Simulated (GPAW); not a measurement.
# RuN (F-43m) in GPAW: equation of state

Aim: energy against volume of RuN in PBE, for its equilibrium volume and stiffness.

All numbers are computed with GPAW 26.7.0; they aren't measurements. Logs are shortened: lines on timing, memory, paths and dates and some standing lists are left out, and cuts for length are marked. The log counts tension as positive stress, the text compression.

## Step 1: Starting point

The structure is cubic, space group F-43m (No. 216). The conventional cell has a = 4.564 Å, b = 4.564 Å, c = 4.564 Å, α = 90.00°, β = 90.00°, γ = 90.00°. Ru (site symmetry -43m) is surrounded by 4 N at 1.98 Å. N (site symmetry -43m) has 4 Ru at 1.98 Å as nearest neighbours.

The cell comes from a database or a generator and needn't be the stable form of this composition.

## Step 2: Equation of state, PBE

run.py

```python
from ase.eos import EquationOfState
from ase.io import Trajectory, read
from ase.units import GPa
from gpaw import GPAW, PW

atoms = read('POSCAR')

traj = Trajectory('eos.traj', 'w')
volumes, energies = [], []
for x in [0.94, 0.96, 0.98, 1.0, 1.02, 1.04, 1.06]:
    a = atoms.copy()
    a.set_cell(atoms.cell * x**(1 / 3), scale_atoms=True)
    calc = GPAW(mode=PW(800),
                xc='PBE',
                kpts={'size': (10, 10, 10), 'gamma': True},
                occupations={'name': 'fermi-dirac', 'width': 0.05},
                nbands=21,
                convergence={'density': 1e-05, 'energy': 1e-05},
                maxiter=150,
                txt=f'eos-{x:.2f}.txt')
    a.calc = calc
    energies.append(a.get_potential_energy(force_consistent=True))
    volumes.append(a.get_volume())
    p = -a.get_stress()[:3].mean() / GPa
    calc.write(f'eos-{x:.2f}.gpw')
    traj.write(a)
    print(f'{x:.2f} {volumes[-1]:10.4f} A^3 {energies[-1]:14.6f} eV {p:9.3f} GPa', flush=True)

v0, e0, B = EquationOfState(volumes, energies, eos='birchmurnaghan').fit()
print(f'V0 = {v0:.4f} A^3, E0 = {e0:.6f} eV, B0 = {B / GPa:.2f} GPa')
```

POSCAR

```
RuN
1.0
    0.0000000000      2.2821370000      2.2821370000
    2.2821370000      0.0000000000      2.2821370000
    2.2821370000      2.2821370000      0.0000000000
Ru N
1 1
Direct
    0.0000000000      0.0000000000      0.0000000000
    0.2500000000      0.2500000000      0.2500000000
```

Potentials or basis: GPAW PAW data sets (gpaw-data 1.2.1), pw.

Run with:

```sh
OMP_NUM_THREADS=1 python run.py
```

Standard output:

```text
__  _  _
 | _ |_)|_||  |
 |__||  | ||/\| - 26.7.0

Input parameters:
  mode=PW(ecut=800.0),
  convergence={'density': 1e-05, 'energy': 1e-05},
  kpts=MonkhorstPack(size=(10, 10, 10), gamma=True),
  maxiter=150,
  nbands=21,
  occupations=Occupations(name='fermi-dirac', width=0.05),
  xc=XC(name='PBE')

Diagonalizing LCAO Hamiltonian
Converting LCAO to pw mode

           N
       Ru

Atoms  # Å, Bohr magnetons
|   | symbol |        x |        y |        z |    initial magnetic moments |
|---|--------|----------|----------|----------|-----------------------------|
| 0 |     Ru | 0.000000 | 0.000000 | 0.000000 | ( 0.0000,  0.0000,  0.0000) |
| 1 |      N | 1.117775 | 1.117775 | 1.117775 | ( 0.0000,  0.0000,  0.0000) |

Unit cell  # Å
| periodic |        x |        y |        z |  lengths |    angles |
|----------|----------|----------|----------|----------|-----------|
|      yes | 0.000000 | 2.235550 | 2.235550 | 3.161545 | 60.000000 |
|      yes | 2.235550 | 0.000000 | 2.235550 | 3.161545 | 60.000000 |
|      yes | 2.235550 | 2.235550 | 0.000000 | 3.161545 | 60.000000 |

Number of symmetries: 24
Symmetry operations  # r_c * U_cc + t_c -> r_c
|    | kind |            matrix            |
|----|------|------------------------------|
|  0 |  E   |  1, 0, 0,  0, 1, 0,  0, 0, 1 |
|  1 |  σ   |  1, 0, 0,  0, 0, 1,  0, 1, 0 |
|  2 |  σ   |  1, 0,-1,  0, 1,-1,  0, 0,-1 |
|  3 |  C3  |  1, 0,-1,  0, 0,-1,  0, 1,-1 |
|  4 |  C3  |  1,-1, 0,  0,-1, 1,  0,-1, 0 |
|  5 |  σ   |  1,-1, 0,  0,-1, 0,  0,-1, 1 |
|  6 |  σ   |  0, 1, 0,  1, 0, 0,  0, 0, 1 |
|  7 |  C3  |  0, 1, 0,  0, 0, 1,  1, 0, 0 |
|  8 |  C2  |  0, 1,-1,  1, 0,-1,  0, 0,-1 |
|  9 |  S4  |  0, 1,-1,  0, 0,-1,  1, 0,-1 |
| 10 |  C3  |  0, 0, 1,  1, 0, 0,  0, 1, 0 |
| 11 |  σ   |  0, 0, 1,  0, 1, 0,  1, 0, 0 |
| 12 |  S4  |  0, 0,-1,  1, 0,-1,  0, 1,-1 |
| 13 |  C3  |  0, 0,-1,  0, 1,-1,  1, 0,-1 |
| 14 |  S4  |  0,-1, 1,  1,-1, 0,  0,-1, 0 |
| 15 |  C2  |  0,-1, 1,  0,-1, 0,  1,-1, 0 |
| 16 |  C3  |  0,-1, 0,  1,-1, 0,  0,-1, 1 |
| 17 |  S4  |  0,-1, 0,  0,-1, 1,  1,-1, 0 |
| 18 |  S4  | -1, 1, 0, -1, 0, 1, -1, 0, 0 |
| 19 |  C3  | -1, 1, 0, -1, 0, 0, -1, 0, 1 |
| 20 |  C3  | -1, 0, 1, -1, 1, 0, -1, 0, 0 |
| 21 |  S4  | -1, 0, 1, -1, 0, 0, -1, 1, 0 |
| 22 |  σ   | -1, 0, 0, -1, 1, 0, -1, 0, 1 |
| 23 |  C2  | -1, 0, 0, -1, 0, 1, -1, 1, 0 |

BZ-sampling:
  Number of BZ points: 1000
  Number of IBZ points: 47

  Monkhorst-Pack size: [10, 10, 10]
  Monkhorst-Pack shift: [0.05, 0.05, 0.05]

K-points  # in reciprocal-cell coordinates
|     |                                coordinates |     weight |
|-----|--------------------------------------------|------------|
|   0 | (  0.00000000,   0.00000000,   0.00000000) | 0.00100000 |
|   1 | (  0.10000000,   0.10000000,   0.00000000) | 0.00600000 |
|   2 | (  0.10000000,   0.10000000,   0.10000000) | 0.00800000 |
|   3 | (  0.20000000,   0.10000000,   0.10000000) | 0.01200000 |
|   4 | (  0.20000000,   0.20000000,   0.00000000) | 0.00600000 |
|   5 | (  0.20000000,   0.20000000,   0.10000000) | 0.02400000 |
|   6 | (  0.20000000,   0.20000000,   0.20000000) | 0.00800000 |
|   7 | (  0.30000000,   0.20000000,   0.10000000) | 0.02400000 |
|   8 | (  0.30000000,   0.20000000,   0.20000000) | 0.02400000 |
|   9 | (  0.30000000,   0.30000000,   0.00000000) | 0.00600000 |
| ... |                                            |            |
|  46 | (  0.50000000,   0.50000000,   0.50000000) | 0.00400000 |

Plane wave coefficients: 1167
Cutoff: 800.0 eV

Spin-components: 1 (collinear spins)
Bands:           21
Projectors:      11
Spin-degeneracy: 2
Datatype:        complex128

Parallelization:
  kpt:    1
  domain: 1
  band:   1

Density:
  Valence electrons: 21.0
  Components: 1
  Grid points: [21 21 21]
  Charge: 0.0  # |e|

Potential:
  Grid points: [21 21 21]

species:
  Ru:
    name:    Ruthenium
    Z:       44.0
    valence: 16
    core:    28
    charge:  0.0  # [|e|]
    compensation charges:
      type: gauss
      rc: 0.39  # [Å]
      lmax: 2
    cutoffs:
      filter: 2.16  # [Å]
      core: 1.30  # [Å]
    projectors
    | kind |    occ | energy [eV] | rcut [Å] |
    |------|--------|-------------|----------|
    |   4s |  2.000 |     -76.316 |    1.281 |
    |   5s |  1.000 |      -4.236 |    1.281 |
    |   4p |  6.000 |     -46.423 |    1.286 |
    |   5p |  0.000 |      -0.913 |    1.286 |
    |   4d |  7.000 |      -5.203 |    1.254 |
    |    d |        |      22.008 |    1.254 |

    Using partial waves for Ru as LCAO basis

  N:
    name:    Nitrogen
    Z:       7.0
    valence: 5
    core:    2
    charge:  0.0  # [|e|]
    compensation charges:
      type: gauss
      rc: 0.18  # [Å]
      lmax: 2
    cutoffs:
      filter: 1.11  # [Å]
      core: 0.96  # [Å]
    projectors
    | kind |    occ | energy [eV] | rcut [Å] |
    |------|--------|-------------|----------|
    |   2s |  2.000 |     -18.583 |    0.603 |
    |   2p |  3.000 |      -7.089 |    0.529 |
    |    s |        |       8.629 |    0.603 |
    |    p |        |      20.123 |    0.529 |
    |    d |        |       0.000 |    0.577 |

    Using partial waves for N as LCAO basis

Reference energy: -124726.846487  # eV

eigensolver:
  PPCG
  Converge bands: occupied
  niter=2

density mixing:
  MSR1-Mixer
  Pratt-step length: 0.05
  Maximum mixing coefficient: 0.75
  Old densities: 10
  SVD Regularization: 0.005
  Good broyden scale: 1.0
  Trust region scale: 1.0
  Backstep threshold: 4.0
  History deletion threshold: 6.0
  Fourier metric: weight=20.0, sigma=0.015

occupation numbers:
  Fermi-Dirac:
    width: 0.0500  # eV

poisson solver:
  ecut: 6400.0  # eV

xc functional:
  name: PBE with 2 nearest neighbor stencil

convergence criteria:
- Maximum integral of absolute [dens]ity change: 1e-05 electrons / valence electron
- Maximum [total energy] change in last 3 cyles: 1e-05 eV / valence electron
- Maximum integral of absolute [eigenst]ate change: 4e-08 eV^2 / valence electron
maximum number of iterations: 150

SCF iterations
|iter     | |      energy | eigst |  dens |
|---------|-|-------------|-------|-------|
|iter:   1| |  -19.795373 | +0.24 |       |
|iter:   2| |  -18.879690 | -2.05 | -0.93 |
|iter:   3| |  -17.352779 | -1.60 | -1.02 |
|iter:   4| |  -17.340884 | -3.48 | -1.70 |
|iter:   5| |  -17.337909 | -3.39 | -1.89 |
|iter:   6| |  -17.337909 | -5.61 | -3.06 |
|iter:   7| |  -17.337934c| -6.16 | -3.42 |
|iter:   8| |  -17.337933c| -7.81c| -4.21 |
|iter:   9| |  -17.337933c| -7.95c| -4.99 |
|iter:  10| |  -17.337933c| -8.61c| -5.44c|

Converged in 10 steps
Energy contributions relative to reference atoms: (reference = -124726.846487)

Energy contributions:
  Kinetic:          15.967347
  Coulomb:         -18.496172
  Zero:             -0.332542
  External:          0.000000
  Xc:              -14.469973
  Entropy:          -0.013185
  Spinorbit:         0.000000
  ----------------------------
  Free energy:     -17.344525
  Extrapolated:    -17.337933

dipole moment: (-16.913767, -16.913767, -16.913767)  # |e|*Ang

Fermi level: 11.082
Eigenvalues  # (at kpt = [0.000, 0.000, 0.000])
| band index |      eig [eV] | occ [0-2] |
|------------|---------------|-----------|
|          0 |       -62.157 |     2.000 |
|        ... |               |           |
|          2 |       -32.150 |     2.000 |
|          3 |       -32.150 |     2.000 |
|          4 |        -6.044 |     2.000 |
|          5 |         3.722 |     2.000 |
|          6 |         3.722 |     2.000 |
|          7 |         3.722 |     2.000 |
|          8 |         9.337 |     2.000 |
|          9 |         9.337 |     2.000 |
|         10 |        12.417 |     0.000 |
|         11 |        15.751 |     0.000 |
|         12 |        15.751 |     0.000 |
|         13 |        15.751 |     0.000 |
|         14 |        26.335 |     0.000 |
|         15 |        26.335 |     0.000 |
|         16 |        26.335 |     0.000 |
|         17 |        29.640 |     0.000 |
|        ... |               |           |
|         20 |        33.439 |     0.000 |

No gap
No difference between direct/indirect transitions

Stress tensor  # eV/Ang^3
|         x |         y |         z |
|-----------|-----------|-----------|
| -0.084391 |  0.000000 |  0.000000 |
|  0.000000 | -0.084391 |  0.000000 |
|  0.000000 |  0.000000 | -0.084391 |

# Writing to eos-0.94.gpw (mode='')
```

It took 3.2 min on 1 thread of Arm Neoverse V1, shared host; peak memory 0.27 GiB.

Results:

```yaml
Equilibrium_volume: 11.73 Å³/atom
Bulk_modulus: 259 GPa
Pressure_derivative_of_the_bulk_modulus: 4.5
```

Energy against volume, from the lowest point:
```csv
volume (Å³/atom),energy (meV/atom)
11.173,23.10
11.410,6.98
11.648,0.00
11.886,1.05
12.123,9.36
12.361,24.18
12.599,44.76
```
